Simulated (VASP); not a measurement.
GaSb:

```
Ga Sb
1.0
     4.32052    0.00000    0.00000
    -2.16026    3.74168    0.00000
     0.00000    0.00000    7.13297
Ga Sb
2 2
Direct
  0.66667 0.33333 0.50068
  0.33333 0.66667 0.00068
  0.66667 0.33333 0.87422
  0.33333 0.66667 0.37422
```

Measurements of this composition are mostly on another form, of space group No. 216.

* Program: VASP 6.6.1
* Task: relaxation of cell and atoms
* Functional: PBE
* Potentials or basis: VASP PAW PBE potentials, release 64 (Ga_d, Sb)
* Cutoff: 600 eV
* k mesh: 12 × 12 × 6
* Occupations: gaussian, width 0.1 eV
* Spin: no spin polarisation

At the start: pressure 2.0 GPa; volume 28.83 Å³/atom.

**Question.** Where does the relaxation end?

**Answer.** Over 7 steps the energy falls by 6.9 meV/atom and the volume is 30.00 Å³/atom (+4.1 %); space group P6_3mc (No. 186, to 0.05 Å).

Step by step:
```csv
step,energy change (eV),largest force (eV/Å),pressure (GPa),volume (Å³)
1,0.0000,0.0110,1.95,115.31
2,-0.0258,0.0147,-0.51,121.28
3,-0.0276,0.0149,0.02,119.97
4,-0.0276,0.0147,-0.02,120.06
5,-0.0276,0.0072,-0.02,120.06
6,-0.0276,0.0017,-0.02,120.06
7,-0.0276,0.0028,0.02,119.99
```

Final structure:
```yaml
crystal:
  lattice:
    - [4.38037, 0.00000, 0.00000]
    - [-2.19019, 3.79351, 0.00000]
    - [0.00000, 0.00000, 7.22120]
  atoms:
    - { symbol: Ga, position: [0.66667, 0.33333, 0.50042] }
    - { symbol: Ga, position: [0.33333, 0.66667, 0.00042] }
    - { symbol: Sb, position: [0.66667, 0.33333, 0.87448] }
    - { symbol: Sb, position: [0.33333, 0.66667, 0.37448] }
```

The PBE cell relaxation behind this (4 atoms in its input) took 20 min of wall time on one MPI rank of Intel Xeon Platinum 8259CL (Skylake/Cascade Lake). Command: `mpirun -np 1 vasp_std > vasp.out`. The host was shared with other jobs, which can slow a run.
